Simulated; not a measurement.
**W13S26N: course of a relaxation**

These are results of DFT PBE, scalar-relativistic, plane waves, PAW, not measurements. Run with 420 eV cutoff, 2×2×2 k-mesh, shifted by half a step, Gaussian smearing of 0.01 eV, collinear spin.

What was changed: N interstitial, charge +0, atoms relaxed at the host's cell.

Spin-orbit coupling is left out, which matters for the bands and energies of heavy elements.

In a supercell of 40 atoms the defect feels its periodic images.

Command:

```bash
dft run input.yaml --threads 4 --pin off --max-ram 10240MiB --backend cpu --events-out ev --progress --plain --runs-dir out
```

Input:

```yaml
crystal:
  lattice:
    - [6.3754946469, 1.8404467753, -7.4744493329]
    - [-1.5938736617, -6.4415637136, -7.4744493329]
    - [-4.7816209852, 4.6011169382, -7.4744493329]
  atoms:
    - { symbol: W, position: [0.3070148585, 0.9223994739, 0.76855332] }
    - { symbol: W, position: [0.6147071662, 0.845476397, 0.5377840893] }
    - { symbol: W, position: [0.2300917816, 0.6916302431, 0.0762456277] }
    - { symbol: W, position: [0.5377840893, 0.6147071662, 0.845476397] }
    - { symbol: W, position: [0.1531687046, 0.4608610123, 0.3839379354] }
    - { symbol: W, position: [0.0762456277, 0.2300917816, 0.6916302431] }
    - { symbol: W, position: [0.9223994739, 0.76855332, 0.3070148585] }
    - { symbol: W, position: [0.845476397, 0.5377840893, 0.6147071662] }
    - { symbol: W, position: [0.4608610123, 0.3839379354, 0.1531687046] }
    - { symbol: W, position: [0.76855332, 0.3070148585, 0.9223994739] }
    - { symbol: W, position: [0.3839379354, 0.1531687046, 0.4608610123] }
    - { symbol: W, position: [0.9993225508, 0.9993225508, 0.9993225508] }
    - { symbol: W, position: [0.6916302431, 0.0762456277, 0.2300917816] }
    - { symbol: S, position: [0.903618037, 0.5190026524, 0.3651564985] }
    - { symbol: S, position: [0.2024336564, 0.436532744, 0.1345654701], spin: 0.143 }
    - { symbol: S, position: [0.8266949601, 0.2882334216, 0.6728488062] }
    - { symbol: S, position: [0.114246985, 0.225665892, 0.4561902362], spin: 0.143 }
    - { symbol: S, position: [0.7497718831, 0.0574641908, 0.9805411139] }
    - { symbol: S, position: [0.6728488062, 0.8266949601, 0.2882334216] }
    - { symbol: S, position: [0.5190026524, 0.3651564985, 0.903618037] }
    - { symbol: S, position: [0.4337958507, 0.1435849006, 0.2105568081], spin: 0.143 }
    - { symbol: S, position: [0.0574641908, 0.9805411139, 0.7497718831] }
    - { symbol: S, position: [0.3651564985, 0.903618037, 0.5190026524] }
    - { symbol: S, position: [0.9805411139, 0.7497718831, 0.0574641908] }
    - { symbol: S, position: [0.5959257293, 0.5959257293, 0.5959257293] }
    - { symbol: S, position: [0.2882334216, 0.6728488062, 0.8266949601] }
    - { symbol: S, position: [0.0437440276, 0.659128643, 0.5052824891] }
    - { symbol: S, position: [0.3514363353, 0.5822055661, 0.2745132584] }
    - { symbol: S, position: [0.9668209507, 0.4283594122, 0.8129747968] }
    - { symbol: S, position: [0.2745132584, 0.3514363353, 0.5822055661] }
    - { symbol: S, position: [0.8875480847, 0.1908233513, 0.1191273941], spin: 0.143 }
    - { symbol: S, position: [0.8129747968, 0.9668209507, 0.4283594122] }
    - { symbol: S, position: [0.659128643, 0.5052824891, 0.0437440276] }
    - { symbol: S, position: [0.5822055661, 0.2745132584, 0.3514363353] }
    - { symbol: S, position: [0.1977385592, 0.124583468, 0.8897888525], spin: 0.143 }
    - { symbol: S, position: [0.5052824891, 0.0437440276, 0.659128643] }
    - { symbol: S, position: [0.1390116414, 0.8799463142, 0.1969545311], spin: 0.143 }
    - { symbol: S, position: [0.7360517199, 0.7360517199, 0.7360517199] }
    - { symbol: S, position: [0.4283594122, 0.8129747968, 0.9668209507] }
    - { symbol: "N", position: [0.1563801375, 0.1782450858, 0.1742260034], spin: 0.143 }
  host:
    lattice:
      - [1.5938736617, 0.9202233877, 7.4744493329]
      - [-1.5938736617, 0.9202233877, 7.4744493329]
      - [0.0, -1.8404467753, 7.4744493329]
    atoms:
      - { symbol: W, position: [0.0006774492, 0.0006774492, 0.0006774492] }
      - { symbol: S, position: [0.4040742707, 0.4040742707, 0.4040742707] }
      - { symbol: S, position: [0.2639482801, 0.2639482801, 0.2639482801] }
basis:
  ecutwfc: 420
  xc_grid: 2
kpoints:
  mp_grid: { grid: [2, 2, 2], shift: [0.5, 0.5, 0.5] }
hamiltonian:
  xc: pbe
scf:
  occupations: { method: gaussian, width: 0.01 }
output:
  forces: true
  stress: false
  eigenvalues: true
  populations: true
  charged_corrections: { defect_position: [0.16105769, 0.17067308, 0.16826923] }
  write_density: true
  write_potential: true
  elf: true
  volumetric_format: npy
magnetization:
  spin_polarized: true
relax:
  adjacent_minimum: "off"
  f_tol: 0.025
  max_steps: 45
```

F is the free energy.

Steps:

```
step F − F(1) (eV) largest force component (eV/Å)
   1         0.0000                           2.720
   2        -0.7027                           0.277
   3        -0.7368                           0.120
   4        -0.7621                           0.268
   5        -0.8723                           0.649
   6        -1.2497                           1.961
   7        -1.9800                           2.626
   8        -2.5361                           0.812
   9        -2.7413                           0.674
  10        -2.8504                           0.414
  11        -2.9168                           0.171
  12        -2.9304                           0.164
  13        -2.9342                           0.196
  14        -2.9346                           0.070
  15        -2.9243                           0.345
  16        -2.9352                           0.009
```

Relaxed structure:

```cif
data_structure
_symmetry_space_group_name_H-M 'P 1'
_symmetry_Int_Tables_number 1
_cell_length_a 9.9951
_cell_length_b 9.9951
_cell_length_c 9.9951
_cell_angle_alpha 70.194
_cell_angle_beta 70.194
_cell_angle_gamma 70.194
_cell_volume 855.11
loop_
_atom_site_label
_atom_site_type_symbol
_atom_site_fract_x
_atom_site_fract_y
_atom_site_fract_z
_atom_site_occupancy
W1 W 0.30673 0.91750 0.77129 1
W2 W 0.61426 0.84044 0.54040 1
W3 W 0.23097 0.69098 0.07603 1
W4 W 0.53673 0.61026 0.84887 1
W5 W 0.15205 0.45421 0.39190 1
W6 W 0.07624 0.22519 0.69490 1
W7 W 0.92212 0.76344 0.30981 1
W8 W 0.84487 0.53289 0.61784 1
W9 W 0.46306 0.37729 0.15506 1
W10 W 0.76824 0.30252 0.92494 1
W11 W 0.38312 0.14906 0.46362 1
W12 W 0.99859 0.99517 0.00252 1
W13 W 0.69092 0.07102 0.23299 1
S1 S 0.90331 0.51361 0.36869 1
S2 S 0.20807 0.44146 0.14009 1
S3 S 0.82657 0.28322 0.67566 1
S4 S 0.13375 0.20610 0.44533 1
S5 S 0.74931 0.05277 0.98309 1
S6 S 0.67265 0.82123 0.29101 1
S7 S 0.51896 0.36037 0.90578 1
S8 S 0.44157 0.12897 0.21427 1
S9 S 0.05688 0.97596 0.75293 1
S10 S 0.36463 0.89930 0.52154 1
S11 S 0.98045 0.74572 0.05972 1
S12 S 0.59514 0.59093 0.59933 1
S13 S 0.28770 0.66802 0.82912 1
S14 S 0.04216 0.65558 0.50916 1
S15 S 0.35020 0.57592 0.27604 1
S16 S 0.96636 0.42381 0.81588 1
S17 S 0.27544 0.34550 0.58751 1
S18 S 0.88864 0.19316 0.12389 1
S19 S 0.81245 0.96173 0.43101 1
S20 S 0.65953 0.50053 0.04665 1
S21 S 0.58266 0.26938 0.35429 1
S22 S 0.19745 0.11554 0.89315 1
S23 S 0.50503 0.03891 0.66143 1
S24 S 0.11921 0.88658 0.20127 1
S25 S 0.73538 0.73116 0.73894 1
S26 S 0.42981 0.80988 0.96845 1
N1 N 0.15091 0.36507 0.06799 1
```

The run converged. It took 65 min on 4 threads of Intel(R) Xeon(R) Processor @ 2.50GHz (Skylake/Cascade Lake) (shared host), peak memory 3.9 GiB.